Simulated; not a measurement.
MnAu (Pm-3m); spiral at q = 0.

```yaml
crystal:
  lattice:
    - [3.20776, 0.00000, 0.00000]
    - [0.00000, 3.20776, 0.00000]
    - [0.00000, 0.00000, 3.20776]
  atoms:
    - { symbol: Mn, position: [0.50000, 0.50000, 0.50000] }
    - { symbol: Au, position: [0.00000, 0.00000, 0.00000] }
```

Geometry: a structure from the Materials Project; nothing is relaxed.

Settings: PBE, 10×10×10 k mesh, Fermi–Dirac smearing of 0.03 eV. PAW means the program on its default frozen-core files. Site moments are integrated in spheres about the atoms. Start moments (μB): Mn1 4.

Iteration by iteration:

```tsv
iteration	Harris–Foulkes energy less the last (meV)	density residual (eV)	∫|m| (μB)
1	-19704.383	2.8e+02	0.5690
2	-67763.677	2.9e+02	0.7238
3	-6122.983	4.5e+01	2.0929
4	248.402	4.0e+00	3.3769
5	327.832	2.7e+00	3.7898
6	566.125	2.5e-02	3.9770
7	308.541	7.2e-03	4.0492
8	-119.352	6.8e-01	4.2758
9	2.699	2.6e-02	4.3038
10	1.584	2.7e-03	4.3183
11	0.031	1.3e-04	4.3208
12	0.000	4.5e-06	4.3250
13	0.000	3.3e-07	4.3255
14	0.000	1.5e-08	4.3258
15	0.000	1.7e-11	4.3258
```

Site moments (μB): Mn1 3.97, Au2 0.12. Cell moment 4.19 μB in the turning frame.

The runs typed with the search for lower states off end where their start leads. Spin–orbit coupling is left out although heavy atoms are present. The magnetic state is the one that this cell and start allow. It needn't be the compound's measured order, which may need a larger cell or be absent.

Run time: the run behind this (2 atoms in its input) took 19 s of wall time on 2 threads of Arm Neoverse V2, with a peak memory of 0.41 GiB. Launch command: `dft run input.yaml --threads 2 --pin off --max-ram 5120MiB --backend cpu --events-out ev --progress --plain --runs-dir out`. The host was shared, so the time is rough. The program was a development build.
